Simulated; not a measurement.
**Fe2Si: computed properties**

Level of theory: DFT PBE, scalar-relativistic, plane waves, PAW.

Plane waves to 420 eV, a k mesh through Γ of 12×12×8 on the computed 6-atom cell and Gaussian smearing (0.10 eV); collinear spin from starting moments 2.82 0.16 0.8 0.8 0 0 μB.

The structure is relaxed at this level of theory with its symmetry kept. Whether it is the stable form of this composition wasn't checked.

The structure is trigonal, space group P-3m1 (No. 164). Conventional cell: a = 3.926 Å, b = 3.926 Å, c = 4.834 Å, α = 90.00°, β = 90.00°, γ = 120.00°. Fe (site symmetry -3m) has 8 Fe at 2.42 to 2.43 Å and 6 Si at 2.74 Å as nearest neighbours. Around Fe (site symmetry -3m) lie 8 Fe at 2.42 to 2.75 Å and 6 Si at 2.43 Å. Fe (site symmetry 3m) has 5 Si at 2.37 to 2.43 Å and 3 Fe at 2.43 Å as nearest neighbours. Si (site symmetry 3m) has 8 Fe at 2.37 to 2.43 Å as nearest neighbours.

```
Volume per atom                                                   : 10.76 Å³
Formation energy from the elements' standard states (uncorrected) : -0.378 eV/atom
Kohn–Sham band gap                                                : none (metal)
Density of states at the Fermi level                              : 2.90 states/eV per cell
Löwdin character within 0.5 eV of the Fermi level                 : Fe 3d 92 %
Bader charges (e)                                                 : Fe (1 in the cell) 0.33, Fe (1 in the cell) -0.22, Fe (2 in the cell) -0.28, Si (2 in the cell) 0.22
Total moment                                                      : 4.03 μB per cell
Site moments (μB; atoms counted from 1 over the whole cell)       : Fe (atom 1) 2.56, Fe (atom 2) 0.14, Fe (atom 3) 0.73, Fe (atom 4) 0.73
```

Only parallel moments were tried here.

Only this magnetic start was tried.

Timing: 3 timed runs behind this needed 1.4 s to 2.1 min of wall time each, on one thread of Intel Xeon 6975P-C (Granite Rapids), where recorded. Launch command of the longest: `dft run input.yaml --threads 1 --pin off --max-ram 2560MiB --backend cpu --events-out ev --progress --plain --runs-dir out`. Some hosts were shared with other jobs. The program was a development build.
